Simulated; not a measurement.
## Si as a substitutional atom in several crystals

Calculated with a plane-wave PAW code (scalar-relativistic, PAW set soft_2), not measured. Atoms are relaxed in small periodic supercells at the host's cell. Formation energies are those of the neutral defect, with atoms from and to the elements' standard states and no corrections; they are left out where an element with a U changes, an open 4f shell is known to end too high at times, atoms moved far or the cell holds a carrier in a band. Distances are those to the atoms of the nearest element, out to 1.25 times the shortest (mean and range); atoms of other elements can lie among them. They are left out where the atom moved off its site or the cell is too small to hold the shell. Moments under 0.05 μB aren't shown.

```csv
host,gap of the host (eV),method,host atoms,formation energy (eV),"nearest element, host → defect (Å)",notes
"BaTiO3 (group 38), on Ti",2.4,PBE,60,2.19,6 O: 2.04 (1.85 to 2.27) → 2.04 (1.68 to 2.75),a
"Ga2O3 (group 12), on Ga",2.2,PBEsol,40,–,6 O: 2.00 (1.94 to 2.08) → 1.84 (1.79 to 1.89),b c d e f
"BaTiO3 (group 38), on Ti",2.1,PBEsol,30,2.48,6 O: 2.00 (1.87 to 2.15) → 1.90 (1.75 to 2.13),a
"TiO2 (group 141), on Ti",2.1,PBE,54,1.97,6 O: 1.96 (1.95 to 2.00) → 1.84 (1.79 to 1.86),a
"TiO2 (group 141), on Ti",2.1,PBEsol,30,?,?,a
"Ga2O3 (group 12), on Ga",2.0,PBE,40,–,6 O: 2.03 (1.97 to 2.11) → 1.85 (1.80 to 1.91),b c d e f
"GaN (group 186), on Ga",1.9,PBEsol,36,–,4 N: 1.95 → 1.79,a e
"SrTiO3 (group 221), on Ti",1.9,PBEsol,35,1.59,6 O: 1.95 → 1.84,a
```

Notes: a, atoms kept the symmetry of the start, so a distorted state could lie lower; b, bands were filled unevenly over the k points at some point of the run; c, the moment set at the start was not kept; d, one start alone; e, the neutral cell holds a carrier in a band of the host; f, the odd electron ends without a moment, so a state with one unpaired electron may lie lower.

Task: Fill in the withheld row.

Result: formation energy (eV): 1.59; nearest element, host → defect (Å): 6 O: 1.95 (1.93 to 1.98) → 1.81 (1.79 to 1.82).

Among the PBEsol rows the formation energy rises in the order TiO2 (group 141), on Ti (1.59), SrTiO3 (group 221), on Ti (1.59), BaTiO3 (group 38), on Ti (2.48).

Caveats: small cells.

Silicon draws the neighbouring anions inward in every row with distances except BaTiO3 with PBE, where the mean stays at 2.04 Å. That mean hides a strong distortion: the spread from 1.68 to 2.75 Å combines short, silicate-like Si–O bonds with contacts too long to count as ordinary bonds. The common cause is size, since Si(IV) is smaller than Ti(IV) or Ga(III) and forms short, strongly polar covalent bonds.

With PBEsol, TiO2 and SrTiO3 tie at 1.59 eV, and only BaTiO3 stands apart. Its roomier Ti site probably suits silicon less well, leaving it underbonded unless it moves towards some of the oxygens. The larger displacement with PBE may partly offset this cost.

On Ti, silicon is isovalent, whereas on Ga it brings one extra valence electron, in keeping with its familiar role as a donor in GaN and Ga2O3. The positive energies on Ti do not settle solubility, which depends on competing silicates and oxides and on the chemical potentials during growth.

Run times: 38 of the runs behind this needed 1.2 s to 7.4 min of wall time each (median 11 s), on 8 threads of various AMD EPYC, Arm Neoverse and Intel Xeon processors. For example: PBEsol single point (5 runs, 30 to 40 atoms), 2.5 to 5.7 s each; PBEsol cell relaxation (5 runs, 4 to 10 atoms), 2.1 to 15 s each; PBE cell relaxation (3 runs, 5 to 10 atoms), 24 to 32 s each; PBEsol relaxation (7 runs, 30 to 40 atoms), 10 s to 2 min each; PBE relaxation (4 runs, 40 to 60 atoms), 23 s to 7.4 min each; PBE phonon run, 3.8 min. Launch command: `dft run input.yaml --threads 8 --pin off --max-ram 16384MiB --backend cpu --events-out ev --progress --plain --runs-dir out`. This isn't a like-for-like benchmark. The machines were shared, and the program was a development build.
